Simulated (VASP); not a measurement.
Cu2O (Cuprite):

```
CELL_PARAMETERS angstrom
4.26000 0.00000 0.00000
0.00000 4.26000 0.00000
0.00000 0.00000 4.26000
ATOMIC_POSITIONS crystal
Cu 0.75000 0.25000 0.75000
Cu 0.75000 0.75000 0.25000
Cu 0.25000 0.75000 0.75000
Cu 0.25000 0.25000 0.25000
O 0.50000 0.50000 0.50000
O 0.00000 0.00000 0.00000
```

```yaml
Program: VASP 6.6.1
Task: relaxation of cell and atoms
Functional: revPBE
Potentials_or_basis: VASP PAW PBE potentials, release 64 (Cu, O)
Cutoff: 600 eV
k_mesh: 6 × 6 × 6
Occupations: fermi-dirac, width 0.05 eV
Spin: no spin polarisation
```

At the start: pressure 7.2 GPa; volume 12.88 Å³/atom.

Task: How do energy, volume and symmetry change on relaxing?

Result: Over 3 steps the energy falls by 17.0 meV/atom and the volume is 13.69 Å³/atom (+6.3 %); space group Pn-3m (No. 224, to 0.05 Å).

The path:
| step | energy change (eV) | largest force (eV/Å) | pressure (GPa) | volume (Å³) |
| --- | --- | --- | --- | --- |
| 1 | 0.0000 | 0.0000 | 7.23 | 77.31 |
| 2 | -0.0904 | 0.0000 | -1.98 | 83.99 |
| 3 | -0.1020 | 0.0000 | 0.02 | 82.16 |

Final structure:
```yaml
crystal:
  lattice:
    - [4.34737, 0.00000, 0.00000]
    - [0.00000, 4.34737, 0.00000]
    - [0.00000, 0.00000, 4.34737]
  atoms:
    - { symbol: Cu, position: [0.75000, 0.25000, 0.75000] }
    - { symbol: Cu, position: [0.75000, 0.75000, 0.25000] }
    - { symbol: Cu, position: [0.25000, 0.75000, 0.75000] }
    - { symbol: Cu, position: [0.25000, 0.25000, 0.25000] }
    - { symbol: O, position: [0.50000, 0.50000, 0.50000] }
    - { symbol: O, position: [0.00000, 0.00000, 0.00000] }
```

Caveat: the PAW data sets were made with another functional, which shifts forces and pressure a little.

The revPBE cell relaxation behind this (6 atoms in its input) needed 72 s of wall time on one MPI rank of Intel Xeon 6975P-C (Granite Rapids). Command: `mpirun -np 1 vasp_std > vasp.out`. The host was shared with other jobs.
